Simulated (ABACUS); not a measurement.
# ZnS (Wurtzite-2H) (P6_3mc) in ABACUS: a series of runs, part 2 of 2

ABACUS 3.10.1. The steps go on from the part before.

**3. Band structure, PBEsol**

Contents of INPUT:

```
INPUT_PARAMETERS
suffix              ZnS
calculation         nscf
basis_type          pw
pseudo_dir          ./
symmetry            -1
dft_functional      pbesol
ecutwfc             40.0
pseudo_rcut         10
nspin               1
nbands              38
ks_solver           dav
smearing_method     fd
smearing_sigma      0.00367493
scf_thr             1e-08
scf_nmax            100
mixing_type         broyden
mixing_beta         0.7
ecutrho             320.0
init_chg            file
pw_diag_thr         1e-07
out_band            1
kpar                4
```

Contents of STRU:

```
ATOMIC_SPECIES
Zn 65.3800 zn_pbesol_v1.uspp.F.UPF
S 32.0600 s_pbesol_v1.4.uspp.F.UPF

LATTICE_CONSTANT
1.8897261246

LATTICE_VECTORS
3.8110000000 0.0000000000 0.0000000000
-1.9055000000 3.3004228138 0.0000000000
0.0000000000 0.0000000000 6.2340000000

ATOMIC_POSITIONS
Direct

Zn
0.0
2
0.6666666667 0.3333333333 0.5000000000 1 1 1
0.3333333333 0.6666666667 0.0000000000 1 1 1

S
0.0
2
0.6666666667 0.3333333333 0.8850000000 1 1 1
0.3333333333 0.6666666667 0.3850000000 1 1 1
```

Contents of KPT:

```
K_POINTS
12
Line
0.00000000 0.00000000 0.00000000 10 // G
0.50000000 0.00000000 0.00000000 10 // M
0.33333333 0.33333333 0.00000000 10 // K
0.00000000 0.00000000 0.00000000 10 // G
0.00000000 0.00000000 0.50000000 10 // A
0.50000000 0.00000000 0.50000000 10 // L
0.33333333 0.33333333 0.50000000 10 // H
0.00000000 0.00000000 0.50000000 1 // A
0.50000000 0.00000000 0.50000000 10 // L
0.50000000 0.00000000 0.00000000 1 // M
0.33333333 0.33333333 0.00000000 10 // K
0.33333333 0.33333333 0.50000000 1 // H
```

Potentials or basis: GBRV ultrasoft 1.5 PBEsol, plane waves.

Run with:

```bash
OMP_NUM_THREADS=1 mpirun -np 4 abacus > log
```

Results (log left out):

```
Band gap along the path : 2.10 eV, direct
```

Levels at the corners of the path, in eV from the Fermi level:
| point | band 23 | band 24 | band 25 | band 26 | band 27 | band 28 | band 29 | band 30 |
| --- | --- | --- | --- | --- | --- | --- | --- | --- |
| Γ | -2.01 | -1.15 | -1.15 | -1.14 | 0.97 | 1.73 | 5.04 | 5.04 |
| M | -4.35 | -3.42 | -2.74 | -2.14 | 2.34 | 3.02 | 3.90 | 5.87 |
| K | -5.08 | -3.39 | -3.39 | -3.39 | 3.16 | 4.72 | 4.72 | 6.58 |
| Γ | -2.01 | -1.15 | -1.15 | -1.14 | 0.97 | 1.73 | 5.04 | 5.04 |
| A | -1.60 | -1.60 | -1.60 | -1.60 | 2.25 | 2.25 | 5.47 | 5.47 |
| L | -2.83 | -2.83 | -2.69 | -2.69 | 2.34 | 2.34 | 3.88 | 3.88 |
| H | -4.31 | -4.31 | -2.41 | -2.41 | 3.28 | 3.28 | 5.18 | 5.18 |
| A | -1.60 | -1.60 | -1.60 | -1.60 | 2.25 | 2.25 | 5.47 | 5.47 |
| L | -2.83 | -2.83 | -2.69 | -2.69 | 2.34 | 2.34 | 3.88 | 3.88 |
| M | -4.35 | -3.42 | -2.74 | -2.14 | 2.34 | 3.02 | 3.90 | 5.87 |
| K | -5.08 | -3.39 | -3.39 | -3.39 | 3.16 | 4.72 | 4.72 | 6.58 |
| H | -4.31 | -4.31 | -2.41 | -2.41 | 3.28 | 3.28 | 5.18 | 5.18 |

Caveat: the density is read from an earlier self-consistent run, whose mesh may be coarse.

**4. Equation of state, PBEsol, 18.43 Å³/atom (volume scaled by 0.94)**

Contents of INPUT:

```
INPUT_PARAMETERS
suffix              ZnS
calculation         scf
basis_type          pw
pseudo_dir          ./
latname             hexagonal
symmetry            1
dft_functional      pbesol
ecutwfc             40
pseudo_rcut         10
nspin               1
nbands              32
ks_solver           dav
smearing_method     fd
smearing_sigma      0.00367493
scf_thr             1e-08
scf_nmax            100
mixing_type         broyden
mixing_beta         0.7
cal_force           1
cal_stress          1
ecutrho             320
kpar                4
```

Edit STRU of step 3 so:

```diff
@@ -5,8 +5,6 @@
 LATTICE_CONSTANT
-1.8897261246
+7.0547305957
 
-LATTICE_VECTORS
-3.8110000000 0.0000000000 0.0000000000
--1.9055000000 3.3004228138 0.0000000000
-0.0000000000 0.0000000000 6.2340000000
+LATTICE_PARAMETERS
+1.6357911309
```

Contents of KPT:

```
K_POINTS
0
Gamma
6 6 4 0 0 0
```

Run with:

```bash
OMP_NUM_THREADS=1 mpirun -np 4 abacus > log
```

Results (log left out):

```yaml
Free_energy: -13207.5504 eV
Pressure: 4.0 GPa
Largest_force: 0.388 eV/Å
Band_gap_on_the_k_mesh: 2.39 eV, direct
```

**5. Equation of state, PBEsol, 19.21 Å³/atom (volume scaled by 0.98)**

INPUT is that of step 4.

Edit STRU of step 4 so:

```diff
@@ -5,6 +5,6 @@
 LATTICE_CONSTANT
-7.0547305957
+7.1534109370
 
 LATTICE_PARAMETERS
-1.6357911309
+1.6357911310
```

KPT is that of step 4.

Run with:

```bash
OMP_NUM_THREADS=1 mpirun -np 4 abacus > log
```

It converged, with:

- Free energy: -13207.5922 eV
- Pressure: 0.4 GPa
- Largest force: 0.333 eV/Å
- Band gap on the k mesh: 2.20 eV, direct

**6. Equation of state, PBEsol, 19.99 Å³/atom (volume scaled by 1.02)**

INPUT is that of step 5.

Edit STRU of step 5 so:

```diff
@@ -5,3 +5,3 @@
 LATTICE_CONSTANT
-7.1534109370
+7.2494413347
```

KPT is that of step 5.

Potentials or basis: GBRV ultrasoft 1.5 PBEsol, plane waves.

Run with:

```bash
OMP_NUM_THREADS=1 mpirun -np 4 abacus > log
```

The run converged. Its results:

| Property | Result |
| --- | --- |
| Free energy | -13207.5699 eV |
| Pressure | -2.5 GPa |
| Largest force | 0.285 eV/Å |
| Band gap on the k mesh | 2.01 eV, direct |

**7. Equation of state, PBEsol, 20.78 Å³/atom (volume scaled by 1.06)**

INPUT is that of step 6.

Edit STRU of step 6 so:

```diff
@@ -5,6 +5,6 @@
 LATTICE_CONSTANT
-7.2494413347
+7.3429928316
 
 LATTICE_PARAMETERS
-1.6357911310
+1.6357911309
```

KPT is that of step 6.

Run with:

```bash
OMP_NUM_THREADS=1 mpirun -np 4 abacus > log
```

It converged, with:

```
Free energy            : -13207.4964 eV
Pressure               : -4.9 GPa
Largest force          : 0.243 eV/Å
Band gap on the k mesh : 1.84 eV, direct
```

**8. Equation of state, PBEsol**

Potentials or basis: GBRV ultrasoft 1.5 PBEsol, plane waves.

This step only gathers the single runs of the series.

What came out:

* Equilibrium volume: 19.30 Å³/atom
* Bulk modulus at fixed shape and positions: 78 GPa
* Pressure derivative of the bulk modulus: 4.5 (rough: it moves with the points fitted)

Energy against volume, from the lowest point:
| volume (Å³/atom) | energy (meV/atom) |
| --- | --- |
| 18.427 | 10.45 |
| 19.211 | 0.00 |
| 19.995 | 5.56 |
| 20.779 | 23.94 |

Caveat: the cell was scaled at fixed shape and fractional positions, which overstates the stiffness of a crystal with free parameters, most of all of layers and chains.

**9. How close it comes**

Step 2. Measured gap of ZnS: 3.911 eV (direct; 4 K; a printed reference work, monograph). This calculation gives 2.26 eV (-1.65 eV). The value is that of PBE in an atomic basis (SPMS ONCV 1.0 PBE, TZDP LCAO (the cutoffs set its grid)), whose error adds to the functional's,, without temperature or zero-point motion. Semilocal functionals fall short of measured gaps as a rule.

Step 3. A measured gap of ZnS is 3.911 eV (direct; 4 K; a printed reference work, monograph); the calculated 2.10 eV misses it by -1.81 eV. The value is that of PBEsol, without temperature or zero-point motion. Semilocal functionals fall short of measured gaps as a rule.
